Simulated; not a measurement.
# Contact densities of MgSc against volume

```
Mg Sc
1.0
     3.59645    0.00000    0.00000
     0.00000    3.59645    0.00000
     0.00000    0.00000    3.59645
Mg Sc
1 1
Direct
  0.00000 0.00000 0.00000
  0.50000 0.50000 0.50000
```

Atoms are numbered in the order listed.

The conventional cell has a = 3.596 Å, b = 3.596 Å, c = 3.596 Å, α = 90.00°, β = 90.00°, γ = 90.00°. Around Mg (atom 1) lie 8 Sc at 3.11 Å. Sc (atom 2) has 8 Mg at 3.11 Å as nearest neighbours.

The cell is the one relaxed in the Materials Project (mp-1174), not relaxed further here; entries there can be hypothetical.

Spin polarisation is left out, and whether a magnetic state lies lower isn't shown here.

These are results of DFT, r2SCAN, all-electron PAW with datasets made for the crystal, scalar-relativistic, not measurements.

Sampling and basis: a Γ-centred 11×11×11 k mesh, Fermi–Dirac smearing of 0.03 eV, cutoff 200 eV (chosen by the program for this cell), no spin polarisation.

The contact density is the mean electron density over the nuclear volume; its changes follow the s electrons' response to bonding and compression. Changes below are taken from the unscaled cell, where it is 7788.91 e/Å³ at Mg1, 48528.4 e/Å³ at Sc2.

```json
{"V/V(cell)": "0.9600", "P (GPa)": "2.4", "Δρ(0) Mg1 (e/Å³)": "?", "Δρ(0) Sc2 (e/Å³)": "0.25"}
{"V/V(cell)": "1.0000", "P (GPa)": "0.1", "Δρ(0) Mg1 (e/Å³)": "0.00", "Δρ(0) Sc2 (e/Å³)": "0.00"}
{"V/V(cell)": "1.0400", "P (GPa)": "-1.9", "Δρ(0) Mg1 (e/Å³)": "?", "Δρ(0) Sc2 (e/Å³)": "?"}
```

Q: Give the missing entry: row "1.0400", column "Δρ(0) Mg1 (e/Å³)".

A: -0.17.

Q: Fill in "Δρ(0) Sc2 (e/Å³)" for the row "1.0400".

A: -0.23.

Q: What belongs in the row "0.9600", column "Δρ(0) Mg1 (e/Å³)"?

A: 0.20.

The datasets are made afresh for each cell, so very small changes are uncertain.

Timing: 3 timed runs behind this (inputs of 2 atoms) needed 12 to 17 s of wall time each, on one thread (processor not recorded). Launch command: `dft run input.yaml --threads 1 --pin off --max-ram 2048MiB --backend cpu --events-out ev --progress --plain --runs-dir out`. The program was a development build.
